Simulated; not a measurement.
# EuS (Fm-3m): notebook

One crystal, EuS, is run at these levels: LDA; tasks: single point, equation of state.

Everything below comes from runs of the program. Logs are shortened: lines on timing, memory, paths and dates and some standing lists are left out, and cuts for length are marked.

## (1) The crystal as given

It takes space group Fm-3m (No. 225, cubic). Conventional cell: a = 5.957 Å, b = 5.957 Å, c = 5.957 Å, α = 90.00°, β = 90.00°, γ = 90.00°. Around Eu (site symmetry m-3m) lie 6 S at 2.98 Å. S (site symmetry m-3m) is surrounded by 6 Eu at 2.98 Å.

## (2) Single point, LDA, collinear spin, ferromagnetic start, 24.84 Å³/atom (volume scaled by 0.94)

File input.yaml:

```yaml
crystal:
  lattice:
    - [0.0, 2.9176972248, 2.9176972248]
    - [2.9176972248, 0.0, 2.9176972248]
    - [2.9176972248, 2.9176972248, 0.0]
  atoms:
    - { symbol: Eu, position: [0.0, 0.0, 0.0], spin: 7.0 }
    - { symbol: S, position: [0.5, 0.5, 0.5] }
hamiltonian:
  xc: lda
  pseudopotentials: { kind: paw }
magnetization:
  spin_polarized: true
kpoints:
  mp_grid: { grid: [8, 8, 8] }
scf:
  occupations: { method: fermi_dirac, width: 0.05 }
output:
  forces: true
  stress: true
  eigenvalues: true
```

Potentials or basis: built-in PAW.

Run with:

```console
dft run input.yaml --threads 2 --pin off --max-ram 5632MiB --backend cpu --events-out ev --progress --plain --runs-dir out
```

What it wrote:

```text
Warning: RAYON_NUM_THREADS=2 ignored (pool sized by the plan → 2); use --threads N
Engine: dft, x86_64-unknown-linux-gnu
Pseudopotentials: kind: paw
Pseudopotential: Eu, paw, valence charge 17, recommended cutoff 420 eV (normal), Eu.paw
Pseudopotential: S, paw, valence charge 6, recommended cutoff 420 eV (normal), S.paw
Functional definition: SPW92
  exchange = slater_x
  correlation = pw_c
Crystal: 2 atoms, lattice volume = 49.676 Å³
Basis set: ecut = 420 eV, 941 PW (Γ)
Bands: 19, of which v1, the nominal top of the filled ones, is band 12 counted from 1 (11 counted from 0)
Symmetry: 48 space group operations
Space group: Fm-3m (ITA 225), of the structure as read, at distance tolerance 3.7e-5 Å
Magnetic group: BNS 225.116 (UNI 1618), of the structure as read, at distance tolerance 3.7e-5 Å
k-points: 29 of 512
Non-local potential: Eu, projectors of the file, l = 0: 3, l = 1: 2, l = 2: 2, l = 3: 3
Non-local potential: S, projectors of the file, l = 0: 2, l = 1: 2, l = 2: 2
PAW form: soft (Blöchl's): semilocal exchange-correlation on the pseudo side does not see the compensation charge
PAW frozen core: Eu, regenerated for the run's functional, and the local potential with it (the file was generated under x = pbe(κ = 0.804, μ = 0.2195149727645171), c = pbe(β = 0.06672455060314922))
PAW frozen core: S, regenerated for the run's functional, and the local potential with it (the file was generated under x = pbe(κ = 0.804, μ = 0.2195149727645171), c = pbe(β = 0.06672455060314922))
PAW one-centre angular grid: Eu, 590 points (default); XC on 64 Gauss nodes
PAW one-centre angular grid: S, 110 points (default); XC on 64 Gauss nodes
Initial density: superposition of atomic densities (chi_scale 0.1, normalization cell)
Starting moments: Σ|m| = 7 μB on 1 of 2 sites
Initial wavefunctions: pseudopotential atomic-orbital guess
Functional: x = slater, c = lda
SCF iter   1: F=—  HF=-9439.146831 eV  |F-HF|=—  |Δ(HF+E_count)|=         —  Δρ=3.82e-2 (↑3.82e-2 ↓2.24e-2)  dr2=7.69e-1  dr2_m=3.16e-1  M=6.764 μB ∫|m|=6.851 μB  β_m=0.30  ethr=3.10e-3  ⟨swp⟩=5.9  Hψ=5284  notcnv=0
Mixer restart at iter 1: flushing history
preconditioner: auto → Kerker (q_TF=auto, 2.400 Å⁻¹)  [metal: Δε(μ)=0.022 eV  Ē_g=11.906 eV  σ=0.050 eV  W_gap=0.11  n_scr=14 (ndim 8)  ℏωp=24.1 eV  f_vac=0.000  D(μ)=4.03/eV (n_scr^D=58)]
spin=Collinear: Kerker preconditioning applied to the charge; magnetization (m = ρ↑ − ρ↓) channel mixes plain (no charge-response kernel on spin).
SCF iter   2: F=—  HF=-9439.261828 eV  |F-HF|=—  |Δ(HF+E_count)|=   1.15e-1  Δρ=2.51e-2 (↑2.51e-2 ↓1.59e-2)  dr2=3.81e-1  dr2_m=1.40e-1  M=6.771 μB ∫|m|=6.861 μB  β_m=0.52  ethr=3.10e-3  ⟨swp⟩=2.4  Hψ=2080  notcnv=0  defer=61
SCF iter   3: F=—  HF=-9439.522941 eV  |F-HF|=—  |Δ(HF+E_count)|=   2.61e-1  Δρ=1.40e-2 (↑1.40e-2 ↓4.53e-3)  dr2=1.03e-1  dr2_m=2.65e-2  M=6.846 μB ∫|m|=6.942 μB  β_m=0.63  ethr=1.66e-3  ⟨swp⟩=3.1  Hψ=2091  notcnv=0  defer=65
SCF iter   4: F=—  HF=-9439.689696 eV  |F-HF|=—  |Δ(HF+E_count)|=   1.67e-1  Δρ=6.00e-3 (↑6.00e-3 ↓2.32e-3)  dr2=3.92e-2  dr2_m=2.54e-3  M=6.881 μB ∫|m|=6.988 μB  β_m=0.82  ethr=4.46e-4  ⟨swp⟩=2.9  Hψ=2605  notcnv=0  defer=62
SCF iter   5: F=—  HF=-9439.732270 eV  |F-HF|=—  |Δ(HF+E_count)|=   4.26e-2  Δρ=1.26e-3 (↑1.26e-3 ↓1.08e-3)  dr2=4.62e-3  dr2_m=5.52e-5  M=6.939 μB ∫|m|=7.046 μB  β_m=0.91  ethr=1.71e-4  ⟨swp⟩=3.3  Hψ=2519  notcnv=0  defer=66
SCF iter   6: F=—  HF=-9439.731512 eV  |F-HF|=—  |Δ(HF+E_count)|=   7.58e-4  Δρ=6.64e-4 (↑6.64e-4 ↓3.98e-4)  dr2=3.73e-4  dr2_m=3.04e-5  M=6.937 μB ∫|m|=7.044 μB  β_m=0.95  ethr=2.01e-5  ⟨swp⟩=3.0  Hψ=2179  notcnv=0  defer=72
SCF iter   7: F=—  HF=-9439.731716 eV  |F-HF|=—  |Δ(HF+E_count)|=   2.04e-4  Δρ=1.47e-4 (↑1.47e-4 ↓9.14e-5)  dr2=3.28e-5  dr2_m=1.33e-6  M=6.934 μB ∫|m|=7.041 μB  β_m=0.98  ethr=1.62e-6  ⟨swp⟩=2.0  Hψ=2028  notcnv=0  defer=72
SCF iter   8: F=—  HF=-9439.731703 eV  |F-HF|=—  |Δ(HF+E_count)|=   1.30e-5  Δρ=1.63e-4 (↑1.63e-4 ↓1.91e-5)  dr2=1.14e-5  dr2_m=3.05e-6  M=6.934 μB ∫|m|=7.042 μB  β_m=0.99  ethr=1.43e-7  ⟨swp⟩=2.0  Hψ=1808  notcnv=0  defer=72
SCF iter   9: F=—  HF=-9439.731717 eV  |F-HF|=—  |Δ(HF+E_count)|=   1.35e-5  Δρ=6.36e-5 (↑6.36e-5 ↓9.52e-6)  dr2=1.93e-6  dr2_m=4.27e-7  M=6.934 μB ∫|m|=7.041 μB  β_m=0.99  ethr=4.94e-8  ⟨swp⟩=2.2  Hψ=1736  notcnv=0  defer=72
SCF iter  10: F=—  HF=-9439.731719 eV  |F-HF|=—  |Δ(HF+E_count)|=   2.07e-6  Δρ=8.94e-6 (↑8.94e-6 ↓1.78e-6)  dr2=3.98e-8  dr2_m=7.67e-9  M=6.933 μB ∫|m|=7.041 μB  β_m=1.00  ethr=8.37e-9  ⟨swp⟩=2.0  Hψ=1771  notcnv=0  defer=72
SCF iter  11: F=-9439.731719 eV  HF=-9439.731719 eV  |F-HF|=2.44e-10  |Δ(HF+E_count)|=   4.29e-8  Δρ=1.01e-6 (↑1.01e-6 ↓2.11e-7)  dr2=4.30e-10  dr2_m=1.26e-10  M=6.933 μB ∫|m|=7.041 μB  ethr=1.73e-10  ⟨swp⟩=6.3  Hψ=5315  notcnv=0
SCF 1 converged in 11 iterations: F = -9439.731719 eV  dr2 = 4.30e-10
SCF converged after 11 iterations
Magnetization: 6.9333 μB (14.9666 up, 8.0334 down)
Absolute magnetization: 7.0410 μB (∫|ρ↑−ρ↓|, with the PAW one-centre terms)
Spin contamination: 0.0129 ħ² per cell (⟨S²⟩ above its minimum at these occupations)
Per-site moments (μB) at R_I (Å): [(6.694629381978093, 1.20355010523), (-0.04537153975230514, 1.20355010523)]
Free energy (F): -9439.731719 eV
Harris-Foulkes:  -9439.731719 eV  (|F-HF|=2.44e-10)
Internal energy: -9439.718575 eV  (E = F + TS)
E sigma→0 (E₀):  -9439.725147 eV
Entropy (-TS):   -0.013144 eV (-6.572 meV/atom)
Fermi energy:    10.730721 eV
--- Per-component energies (eV) ---
  E_band       = 2.074200
  E_kinetic    = 462.949704
  E_local      = -2088.343554  (includes V_loc(G=0)·N_el)
  E_nonlocal   = 503.480384
  E_hartree    = 823.145571
  E_xc         = -274.565763
  E_vxc        = -293.600325  (∫ρ·V_xc dr)
  E_paw        = -6754.898369  (= ΣΔE_a)
  E_vpaw       = -228.702138  (= ΣTr[D̂ρ^β])
  E_aug_tail   = 0.000002  (compensation charges beyond the density's cutoff)
  E_ewald      = -2112.774635
  E_core_change = 1.288086  (= ΣΔE_core)
  E_smearing   = -0.013144  (= −TS)
  E_closure    = -0.000000  (closes the sum)
  Σ components = -9439.731719   (vs F -9439.731719, Δ=0.00e0)
--- Forces (eV/Å), atoms counted from 1 ---
  atom   1  Eu    -0.00000000     0.00000000    -0.00000000
  atom   2  S      0.00000000     0.00000000     0.00000000
  max |Σ_I F_I| component: 2.27e-30 eV/Å
--- Stress (GPa, compression-positive) ---
       -5.159956       0.000000       0.000000
        0.000000      -5.159956      -0.000000
       -0.000000      -0.000000      -5.159956
  P = ⅓ Tr σ = -5.1600 GPa (-51.600 kbar)
--- Band table (eV; the first three rows and the last of 58) ---
  k-point 0 ↑: bands = ["-30.5635", "-9.2499", "-9.2499", "-9.2499", "-2.7652", "8.0180", "8.0180", "8.0180", "10.2784", "10.4595", "10.4595", "10.4595", "10.8384", "10.8384", "10.8384", "11.7547", "11.7547", "11.7547", "11.8818"]
  k-point 1 ↑: bands = ["-30.5609", "-9.3184", "-9.2545", "-9.2545", "-2.6204", "7.4415", "7.7930", "7.7930", "10.2668", "10.4234", "10.4234", "10.4602", "10.6157", "10.6613", "10.6613", "11.9024", "12.0777", "12.0777", "12.7487"]
  k-point 2 ↑: bands = ["-30.5546", "-9.4755", "-9.2655", "-9.2655", "-2.2661", "6.3866", "7.3333", "7.3333", "10.2485", "10.3637", "10.3637", "10.4620", "10.4796", "10.4919", "10.4919", "12.2759", "12.8572", "12.8572", "14.2223"]
  k-point 28 ↓: bands = ["-27.6531", "-7.3385", "-7.3385", "-7.2932", "-2.0295", "6.7533", "7.2720", "7.2720", "12.8419", "12.8419", "14.7436", "14.7436", "14.7450", "14.7459", "14.9102", "15.2080", "15.2080", "15.3950", "15.9739"]
```

Run time: 1.9 s. Hardware: 2 threads of Intel Xeon 6975P-C (Granite Rapids), shared host; peak memory 0.42 GiB.

What came out:

| Property | Result |
| --- | --- |
| Free energy | -9439.7317 eV |
| Pressure | -5.2 GPa |
| Band gap on the k mesh | none (metal or under the smearing width) |
| Net moment | 6.93 μB per cell |
| Absolute moment | 7.04 μB per cell |
| Site moments | Eu +6.69; S -0.05 μB |

Caveat: spin-orbit coupling is left out, which moves the levels of the heavy elements; a cell with one magnetic atom can't hold antiferromagnetic order, which such compounds often take; without U or exact exchange the f levels are misplaced, which can close gaps and shift moments and volumes; the PAW data sets come from PBE, with cores solved anew for the run's functional, which leaves a small shift of forces and pressure.

## (3) Single point, LDA, collinear spin, ferromagnetic start, 25.37 Å³/atom (volume scaled by 0.96)

Changes to input.yaml since step 2:

```diff
@@ -2,5 +2,5 @@
   lattice:
-    - [0.0, 2.9176972248, 2.9176972248]
-    - [2.9176972248, 0.0, 2.9176972248]
-    - [2.9176972248, 2.9176972248, 0.0]
+    - [0.0, 2.9382450654, 2.9382450654]
+    - [2.9382450654, 0.0, 2.9382450654]
+    - [2.9382450654, 2.9382450654, 0.0]
   atoms:
```

Potentials or basis: built-in PAW.

Run with:

```console
dft run input.yaml --threads 2 --pin off --max-ram 5632MiB --backend cpu --events-out ev --progress --plain --runs-dir out
```

Run time: 2.1 s. Hardware: 2 threads of Intel Xeon 6975P-C (Granite Rapids), shared host; peak memory 0.43 GiB.

The run converged. Its results:

```yaml
Free_energy: -9439.6948 eV
Pressure: -6.0 GPa
Band_gap_on_the_k_mesh: none (metal or under the smearing width)
Net_moment: 6.95 μB per cell
Absolute_moment: 7.05 μB per cell
Site_moments: Eu +6.71; S -0.05 μB
```

Caveat: spin-orbit coupling is left out, which moves the levels of the heavy elements; a cell with one magnetic atom can't hold antiferromagnetic order, which such compounds often take; without U or exact exchange the f levels are misplaced, which can close gaps and shift moments and volumes; the PAW data sets come from PBE, with cores solved anew for the run's functional, which leaves a small shift of forces and pressure.

## (4) Single point, LDA, collinear spin, ferromagnetic start, 25.90 Å³/atom (volume scaled by 0.98)

Changes to input.yaml since step 3:

```diff
@@ -2,5 +2,5 @@
   lattice:
-    - [0.0, 2.9382450654, 2.9382450654]
-    - [2.9382450654, 0.0, 2.9382450654]
-    - [2.9382450654, 2.9382450654, 0.0]
+    - [0.0, 2.9585094648, 2.9585094648]
+    - [2.9585094648, 0.0, 2.9585094648]
+    - [2.9585094648, 2.9585094648, 0.0]
   atoms:
```

Run with:

```console
dft run input.yaml --threads 2 --pin off --max-ram 5632MiB --backend cpu --events-out ev --progress --plain --runs-dir out
```

Wall time 2 s (2 threads of Intel Xeon 6975P-C (Granite Rapids), shared host); peak memory 0.43 GiB.

The run converged. Its results:

```yaml
Free_energy: -9439.6526 eV
Pressure: -6.8 GPa
Band_gap_on_the_k_mesh: none (metal or under the smearing width)
Net_moment: 6.96 μB per cell
Absolute_moment: 7.06 μB per cell
Site_moments: Eu +6.73; S -0.05 μB
```

Caveat: spin-orbit coupling is left out, which moves the levels of the heavy elements; a cell with one magnetic atom can't hold antiferromagnetic order, which such compounds often take; without U or exact exchange the f levels are misplaced, which can close gaps and shift moments and volumes; the PAW data sets come from PBE, with cores solved anew for the run's functional, which leaves a small shift of forces and pressure.

## (5) Single point, LDA, collinear spin, ferromagnetic start, 26.42 Å³/atom

Changes to input.yaml since step 4:

```diff
@@ -2,5 +2,5 @@
   lattice:
-    - [0.0, 2.9585094648, 2.9585094648]
-    - [2.9585094648, 0.0, 2.9585094648]
-    - [2.9585094648, 2.9585094648, 0.0]
+    - [0.0, 2.9785, 2.9785]
+    - [2.9785, 0.0, 2.9785]
+    - [2.9785, 2.9785, 0.0]
   atoms:
```

Run with:

```console
dft run input.yaml --threads 2 --pin off --max-ram 5632MiB --backend cpu --events-out ev --progress --plain --runs-dir out
```

Wall time 1.7 s (2 threads of Intel Xeon 6975P-C (Granite Rapids), shared host); peak memory 0.43 GiB.

Results (log left out):

| Item | Value |
| --- | --- |
| Free energy | -9439.6057 eV |
| Pressure | -7.4 GPa |
| Band gap on the k mesh | none (metal or under the smearing width) |
| Net moment | 6.96 μB per cell |
| Absolute moment | 7.07 μB per cell |
| Site moments | Eu +6.74; S -0.05 μB |

Caveat: spin-orbit coupling is left out, which moves the levels of the heavy elements; a cell with one magnetic atom can't hold antiferromagnetic order, which such compounds often take; without U or exact exchange the f levels are misplaced, which can close gaps and shift moments and volumes; the PAW data sets come from PBE, with cores solved anew for the run's functional, which leaves a small shift of forces and pressure.

## (6) Single point, LDA, collinear spin, ferromagnetic start, 26.95 Å³/atom (volume scaled by 1.02)

Changes to input.yaml since step 5:

```diff
@@ -2,5 +2,5 @@
   lattice:
-    - [0.0, 2.9785, 2.9785]
-    - [2.9785, 0.0, 2.9785]
-    - [2.9785, 2.9785, 0.0]
+    - [0.0, 2.9982257404, 2.9982257404]
+    - [2.9982257404, 0.0, 2.9982257404]
+    - [2.9982257404, 2.9982257404, 0.0]
   atoms:
@@ -21 +21,5 @@
   eigenvalues: true
+  write_density: true
+  write_potential: true
+  elf: true
+  volumetric_format: npy
```

Potentials or basis: built-in PAW.

Run with:

```console
dft run input.yaml --threads 2 --pin off --max-ram 5632MiB --backend cpu --events-out ev --progress --plain --runs-dir out
```

Wall time 2.1 s (2 threads of Intel Xeon 6975P-C (Granite Rapids), shared host); peak memory 0.43 GiB.

Results (log left out):

| Item | Value |
| --- | --- |
| Free energy | -9439.5547 eV |
| Pressure | -8.0 GPa |
| Band gap on the k mesh | none (metal or under the smearing width) |
| Net moment | 6.97 μB per cell |
| Absolute moment | 7.08 μB per cell |
| Site moments | Eu +6.76; S -0.05 μB |

Caveat: spin-orbit coupling is left out, which moves the levels of the heavy elements; a cell with one magnetic atom can't hold antiferromagnetic order, which such compounds often take; without U or exact exchange the f levels are misplaced, which can close gaps and shift moments and volumes; the PAW data sets come from PBE, with cores solved anew for the run's functional, which leaves a small shift of forces and pressure.

## (7) Single point, LDA, collinear spin, ferromagnetic start, 27.48 Å³/atom (volume scaled by 1.04)

File input.yaml:

```yaml
crystal:
  lattice:
    - [0.0, 3.0176952843, 3.0176952843]
    - [3.0176952843, 0.0, 3.0176952843]
    - [3.0176952843, 3.0176952843, 0.0]
  atoms:
    - { symbol: Eu, position: [0.0, 0.0, 0.0], spin: 7.0 }
    - { symbol: S, position: [0.5, 0.5, 0.5] }
hamiltonian:
  xc: lda
  pseudopotentials: { kind: paw }
magnetization:
  spin_polarized: true
kpoints:
  mp_grid: { grid: [8, 8, 8] }
scf:
  occupations: { method: fermi_dirac, width: 0.05 }
output:
  forces: true
  stress: true
  eigenvalues: true
```

Run with:

```console
dft run input.yaml --threads 2 --pin off --max-ram 5632MiB --backend cpu --events-out ev --progress --plain --runs-dir out
```

It took 2 s on 2 threads of Intel Xeon 6975P-C (Granite Rapids), shared host; peak memory 0.43 GiB.

Results (log left out):

```yaml
Free_energy: -9439.5000 eV
Pressure: -8.5 GPa
Band_gap_on_the_k_mesh: none (metal or under the smearing width)
Net_moment: 6.97 μB per cell
Absolute_moment: 7.09 μB per cell
Site_moments: Eu +6.77; S -0.05 μB
```

Caveat: spin-orbit coupling is left out, which moves the levels of the heavy elements; a cell with one magnetic atom can't hold antiferromagnetic order, which such compounds often take; without U or exact exchange the f levels are misplaced, which can close gaps and shift moments and volumes; the PAW data sets come from PBE, with cores solved anew for the run's functional, which leaves a small shift of forces and pressure.

## (8) Single point, LDA, collinear spin, ferromagnetic start, 28.01 Å³/atom (volume scaled by 1.06)

Changes to input.yaml since step 7:

```diff
@@ -2,5 +2,5 @@
   lattice:
-    - [0.0, 3.0176952843, 3.0176952843]
-    - [3.0176952843, 0.0, 3.0176952843]
-    - [3.0176952843, 3.0176952843, 0.0]
+    - [0.0, 3.0369167916, 3.0369167916]
+    - [3.0369167916, 0.0, 3.0369167916]
+    - [3.0369167916, 3.0369167916, 0.0]
   atoms:
@@ -21 +21,5 @@
   eigenvalues: true
+  write_density: true
+  write_potential: true
+  elf: true
+  volumetric_format: npy
```

Run with:

```console
dft run input.yaml --threads 2 --pin off --max-ram 5632MiB --backend cpu --events-out ev --progress --plain --runs-dir out
```

Wall time 2.1 s (2 threads of Intel Xeon 6975P-C (Granite Rapids), shared host); peak memory 0.45 GiB.

Results (log left out):

- Free energy: -9439.4422 eV
- Pressure: -9.0 GPa
- Band gap on the k mesh: none (metal or under the smearing width)
- Net moment: 6.98 μB per cell
- Absolute moment: 7.09 μB per cell
- Site moments: Eu +6.78; S -0.05 μB

Caveat: spin-orbit coupling is left out, which moves the levels of the heavy elements; a cell with one magnetic atom can't hold antiferromagnetic order, which such compounds often take; without U or exact exchange the f levels are misplaced, which can close gaps and shift moments and volumes; the PAW data sets come from PBE, with cores solved anew for the run's functional, which leaves a small shift of forces and pressure.

## (9) Equation of state, LDA, collinear spin, ferromagnetic start

Potentials or basis: built-in PAW.

This step only gathers the single runs of the series.

What came out:

```yaml
Equilibrium_volume: "22.58 Å³/atom (rough: see the caveat)"
Bulk_modulus: 67 GPa (rough)
```

Energy against volume, from the lowest point:
| volume (Å³/atom) | energy (meV/atom) |
| --- | --- |
| 24.838 | 0.00 |
| 25.367 | 18.45 |
| 25.895 | 39.56 |
| 26.424 | 63.00 |
| 26.952 | 88.52 |
| 27.481 | 115.85 |
| 28.009 | 144.75 |

Caveat: the minimum lies near or beyond the end of the volumes run; spin-orbit coupling is left out, which moves the levels of the heavy elements; without U or exact exchange the f levels are misplaced, which can close gaps and shift moments and volumes. The state reached can hang on the start; a lower one may exist.
